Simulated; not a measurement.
## Does relaxation matter for the field gradients of AgBr with a Ag vacancy?

Start: a supercell of AgBr (space group P2_1/m) built from an entry of the Crystallography Open Database (COD) (listed for 9.0 GPa), with all atoms left at the host's positions.

```
CELL_PARAMETERS angstrom
7.58200 0.00000 0.00000
0.00000 7.96800 0.00000
-1.34911 0.00000 10.90889
ATOMIC_POSITIONS crystal
Ag 0.08050 0.12500 0.60800
Ag 0.08050 0.62500 0.10800
Ag 0.08050 0.62500 0.60800
Ag 0.58050 0.12500 0.10800
Ag 0.58050 0.12500 0.60800
Ag 0.58050 0.62500 0.10800
Ag 0.58050 0.62500 0.60800
Ag 0.41950 0.37500 0.39200
Ag 0.41950 0.37500 0.89200
Ag 0.41950 0.87500 0.39200
Ag 0.41950 0.87500 0.89200
Ag 0.91950 0.37500 0.39200
Ag 0.91950 0.37500 0.89200
Ag 0.91950 0.87500 0.39200
Ag 0.91950 0.87500 0.89200
Br 0.14550 0.12500 0.34450
Br 0.14550 0.12500 0.84450
Br 0.14550 0.62500 0.34450
Br 0.14550 0.62500 0.84450
Br 0.64550 0.12500 0.34450
Br 0.64550 0.12500 0.84450
Br 0.64550 0.62500 0.34450
Br 0.64550 0.62500 0.84450
Br 0.35450 0.37500 0.15550
Br 0.35450 0.37500 0.65550
Br 0.35450 0.87500 0.15550
Br 0.35450 0.87500 0.65550
Br 0.85450 0.37500 0.15550
Br 0.85450 0.37500 0.65550
Br 0.85450 0.87500 0.15550
Br 0.85450 0.87500 0.65550
```

Sites (sets of like atoms) are named by element and the number of their first atom in this list.

Level of theory: DFT, PBE, plane waves and PAW, scalar-relativistic, 420 eV cutoff, Γ-centred 3×3×2 k-points, Fermi–Dirac smearing 0.01 eV, cell charge -1.

The largest force at the start is 2.0 eV/Å. Relaxing the ions at fixed cell moves them by 0.245 Å at most (atom 24, Br) and 0.184 Å rms.

```json
{"site": "Ag1", "atom": "1", "moved (Å)": "0.110", "first shell before": "6 Br at 2.59–3.00 Å; also 2 Ag at 3.22 Å", "first shell after": "6 Br at 2.75–2.91 Å; also 2 Ag at 3.05 Å", "V_zz before (10²¹ V/m²)": "-2.08", "η before": "0.55"}
{"site": "Ag2", "atom": "2", "moved (Å)": "0.191", "first shell before": "6 Br at 2.59–3.00 Å; also 2 Ag at 3.22 Å", "first shell after": "6 Br at 2.75–2.91 Å; also 2 Ag at 2.97 Å", "V_zz before (10²¹ V/m²)": "1.82", "η before": "0.83"}
{"site": "Ag6", "atom": "6", "moved (Å)": "0.077", "first shell before": "6 Br at 2.59–3.00 Å; also 2 Ag at 3.22 Å", "first shell after": "6 Br at 2.80–2.87 Å; also 2 Ag at 3.02 Å", "V_zz before (10²¹ V/m²)": "2.60", "η before": "0.45"}
{"site": "Ag13", "atom": "13", "moved (Å)": "0.213", "first shell before": "6 Br at 2.59–3.00 Å; also 1 Ag at 3.22 Å", "first shell after": "6 Br at 2.68–2.97 Å; also 1 Ag at 2.97 Å", "V_zz before (10²¹ V/m²)": "1.29", "η before": "0.36"}
{"site": "Br16", "atom": "16", "moved (Å)": "0.182", "first shell before": "5 Ag at 2.72–3.00 Å", "first shell after": "5 Ag at 2.72–2.82 Å", "V_zz before (10²¹ V/m²)": "-12.15", "η before": "0.33"}
{"site": "Br17", "atom": "17", "moved (Å)": "0.225", "first shell before": "5 Ag at 2.59–2.88 Å", "first shell after": "5 Ag at 2.68–2.91 Å", "V_zz before (10²¹ V/m²)": "-4.27", "η before": "0.98"}
{"site": "Br18", "atom": "18", "moved (Å)": "0.186", "first shell before": "6 Ag at 2.59–3.00 Å", "first shell after": "6 Ag at 2.75–2.91 Å", "V_zz before (10²¹ V/m²)": "9.63", "η before": "0.68"}
{"site": "Br19", "atom": "19", "moved (Å)": "0.173", "first shell before": "6 Ag at 2.59–3.00 Å", "first shell after": "6 Ag at 2.77–2.89 Å", "V_zz before (10²¹ V/m²)": "8.16", "η before": "0.73"}
{"site": "Br20", "atom": "20", "moved (Å)": "0.190", "first shell before": "6 Ag at 2.59–3.00 Å", "first shell after": "6 Ag at 2.74–2.92 Å", "V_zz before (10²¹ V/m²)": "9.29", "η before": "0.83"}
{"site": "Br21", "atom": "21", "moved (Å)": "0.139", "first shell before": "6 Ag at 2.59–3.00 Å", "first shell after": "6 Ag at 2.75–2.87 Å", "V_zz before (10²¹ V/m²)": "8.36", "η before": "0.91"}
{"site": "Br22", "atom": "22", "moved (Å)": "0.233", "first shell before": "6 Ag at 2.59–3.00 Å", "first shell after": "6 Ag at 2.75–2.87 Å", "V_zz before (10²¹ V/m²)": "9.00", "η before": "0.80"}
{"site": "Br23", "atom": "23", "moved (Å)": "0.221", "first shell before": "6 Ag at 2.59–3.00 Å", "first shell after": "6 Ag at 2.76–2.88 Å", "V_zz before (10²¹ V/m²)": "7.81", "η before": "0.89"}
{"site": "Br24", "atom": "24", "moved (Å)": "0.245", "first shell before": "5 Ag at 2.59–3.00 Å", "first shell after": "5 Ag at 2.73–2.87 Å", "V_zz before (10²¹ V/m²)": "-15.27", "η before": "0.86"}
{"site": "Br25", "atom": "25", "moved (Å)": "0.199", "first shell before": "6 Ag at 2.59–3.00 Å", "first shell after": "6 Ag at 2.74–2.94 Å", "V_zz before (10²¹ V/m²)": "8.64", "η before": "0.79"}
{"site": "Br28", "atom": "28", "moved (Å)": "0.243", "first shell before": "5 Ag at 2.59–3.00 Å", "first shell after": "5 Ag at 2.68–2.88 Å", "V_zz before (10²¹ V/m²)": "-14.33", "η before": "0.92"}
{"site": "Br29", "atom": "29", "moved (Å)": "0.203", "first shell before": "6 Ag at 2.59–3.00 Å", "first shell after": "6 Ag at 2.73–2.97 Å", "V_zz before (10²¹ V/m²)": "8.39", "η before": "0.80"}
```

(1) How do the gradients change?

Results:

(1) 

| site | atom | V_zz after | η after | change of V_zz |
| --- | --- | --- | --- | --- |
| Ag1 | 1 | 1.89 | 0.72 | – |
| Ag2 | 2 | 3.30 | 0.31 | +1.48 |
| Ag6 | 6 | 3.16 | 0.04 | +0.56 |
| Ag13 | 13 | 3.50 | 0.86 | +2.21 |
| Br16 | 16 | -15.34 | 0.34 | -3.19 |
| Br17 | 17 | -12.09 | 0.29 | -7.82 |
| Br18 | 18 | -8.61 | 0.70 | – |
| Br19 | 19 | -7.78 | 0.83 | – |
| Br20 | 20 | -9.35 | 0.70 | – |
| Br21 | 21 | -8.99 | 0.81 | – |
| Br22 | 22 | -9.09 | 0.81 | – |
| Br23 | 23 | -7.93 | 0.91 | – |
| Br24 | 24 | -12.92 | 0.98 | +2.35 |
| Br25 | 25 | -9.30 | 0.68 | – |
| Br28 | 28 | 13.05 | 0.89 | – |
| Br29 | 29 | -9.56 | 0.64 | – |

The largest change of V_zz along a kept axis is on Br17, from -4.27 to -12.09. In per cent, |V_zz| changes by +22 to +172 on Ag, -15 to +183 on Br (all sites that start above 0.5, bar those whose gradient vanishes or changes sign or whose main axis turns by over 40°). Where |V_zz| stays above 0.1 and the axes keep their order, η moves most on Br17, from 0.98 to 0.29. On Ag4, Ag9, Ag8 (not in the table) V_xx and V_yy change places (or their axes turn by over 50°), so the two values of η hide a larger change. On Br28, Br18, Br20, Br22, Br25, Br29, Br21, Br19 and 3 more sites (not all in the table) the largest principal value lies along another axis in the second run, so the two V_zz can't be compared directly. The table leaves out 7 of the 23 sites, with |V_zz| up to 3.44; their tensors move by 2.08 at most along any direction. The statements above cover all sites. The host's own positions weren't relaxed first, so part of the change far from the defect can be the host's relaxation.

The defect repeats with the cell of 31 atoms, so it feels its images: sites between two images don't show the values beside a lone defect, and zeros or small values of η there can come from the images' arrangement. Ag and Br carry a gradient in the pure host already, so the values there aren't the defect's effect alone. A uniform background compensates the cell's charge. Without spin–orbit coupling (the program notes it for Ag) the gradients can shift by some per cent, and by up to a factor of two, as the program warns.
Before: Forces reach 2.0 eV/Å even beyond 5.5 Å from the defect, so the host's positions may themselves be off equilibrium. With a gap of 0.6 eV on this mesh, small gradients can still move by 0.1 × 10²¹ V/m² or more as the k-mesh gets denser. The cell keeps the host's lattice, where the PBE pressure is 11 GPa (in a charged cell this depends on the convention for the mean potential). The neighbours have not yet relaxed around the defect (largest force 2.0 eV/Å), so a real crystal will differ.
After: The cell keeps the host's lattice, where the PBE pressure is 9 GPa (in a charged cell this depends on the convention for the mean potential).

Timing: of two timed runs behind this (inputs of 31 atoms), the shorter took 67 s of wall time and the longer 2.8 min, on 4 threads of Arm Neoverse V1. Launch command: `dft run input.yaml --threads 4 --pin off --max-ram 8192MiB --backend cpu --events-out ev --progress --plain --runs-dir out`. The machines were shared, and the program was a development build.
